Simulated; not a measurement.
## RbH: elastic constants from stress and strain

```
CELL_PARAMETERS angstrom
0.00000 3.01850 3.01850
3.01850 0.00000 3.01850
3.01850 3.01850 0.00000
ATOMIC_POSITIONS crystal
Rb 0.00000 0.00000 0.00000
H 0.50000 0.50000 0.50000
```

Atom numbers follow the list: Rb1, H2.

The conventional cell has a = 6.037 Å, b = 6.037 Å, c = 6.037 Å, α = 90.00°, β = 90.00°, γ = 90.00°. Rb (atom 1) is surrounded by 6 H at 3.02 Å. H (atom 2) has 6 Rb at 3.02 Å as nearest neighbours.

The cell is COD entry 9008709, as deposited and not checked against the literature; nothing was relaxed.

Computed with DFT, PBE, all-electron LAPW, scalar-relativistic.

Numerical set-up: a Γ-centred 9×9×9 k mesh, Fermi–Dirac smearing of 0.01 eV, basis error target 1 meV/atom, no spin polarisation.

The unstrained cell is at 0.08 GPa. Large strains and very small stresses are left out. Each strain is applied once, with fractional coordinates held (clamped ions), and σ below is the change of stress, positive in tension. One finite strain gives stress–strain coefficients at this pressure with an error of the order of the strain times third-order constants, a few per cent for each per cent of strain.

Problem. Estimate the stiffness probed by this change, and the stress that it gives: xy engineering shear strain of +4 %.

Solution. σxy = 0.32 GPa and γxy = 2εxy = 0.0400, so C44 (clamped ions) = σxy/γxy = 8 GPa.

Run times: of two timed runs behind this (inputs of 2 atoms), the shorter took 4.5 s of wall time and the longer 9.5 s, on one thread of Intel Xeon Platinum 8488C (Sapphire Rapids), where recorded. Launch command: `dft run input.yaml --threads 1 --pin off --max-ram 2048MiB --backend cpu --events-out ev --progress --plain --runs-dir out`. Some hosts were shared, and the program was a development build.
